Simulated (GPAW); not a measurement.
Runs of GPAW 26.7.0 on Zn2SeS. It takes space group P-4m2 (No. 115, tetragonal). The conventional cell has a = 3.909 Å, b = 3.909 Å, c = 5.522 Å, α = 90.00°, β = 90.00°, γ = 90.00°. Around Se (site symmetry -4m2) lie 4 Zn at 2.44 Å. Zn (site symmetry 2mm) is surrounded by 2 S at 2.35 Å and 2 Se at 2.44 Å. S (site symmetry -4m2) has 4 Zn at 2.35 Å as nearest neighbours. The cell comes from a database or a generator and needn't be the stable form of this composition.

| cell | target pressure | gap on the mesh (eV) | pressure (GPa) | largest force (eV/Å) |
| --- | --- | --- | --- | --- |
| relaxed to 5 GPa | 5 GPa | 1.79 | 5.0 | 0.01 |
| relaxed to 30 GPa | 30 GPa | (b) | 30.0 | - |
| relaxed to 2 GPa | 2 GPa | (a) | 2.0 | 0.02 |
| relaxed to 10 GPa | 10 GPa | 1.96 | 10.1 | 0.01 |
| relaxed to 20 GPa | 20 GPa | 2.13 | 20.0 | - |
| relaxed | - | 1.56 | 0.0 | 0.01 |

Alike in all rows: task relaxation of cell and atoms; level PBEsol; potentials or basis PAW data sets generated in the run's folder for this functional, pw; no spin polarisation; k mesh 5 × 5 × 4; cutoff (eV) 600; smearing fermi-dirac 0.05 eV.

Task: Fill in the values left out.

Result: (a) 1.66; (b) 2.09.

Caveats: the real-space grid changes only in steps as the cell moves; an odd mesh through Γ misses points on the zone boundary, where band edges often lie (some runs).

A k mesh can miss the band edges, and the runs leave out spin-orbit coupling on Se.

Cost: 6 timed runs behind this (PBEsol cell relaxation; inputs of 4 atoms) took 2.2 to 5.4 min of wall time each (median 4.6 min), on one thread of Arm Neoverse N1. The hosts were shared with other jobs.
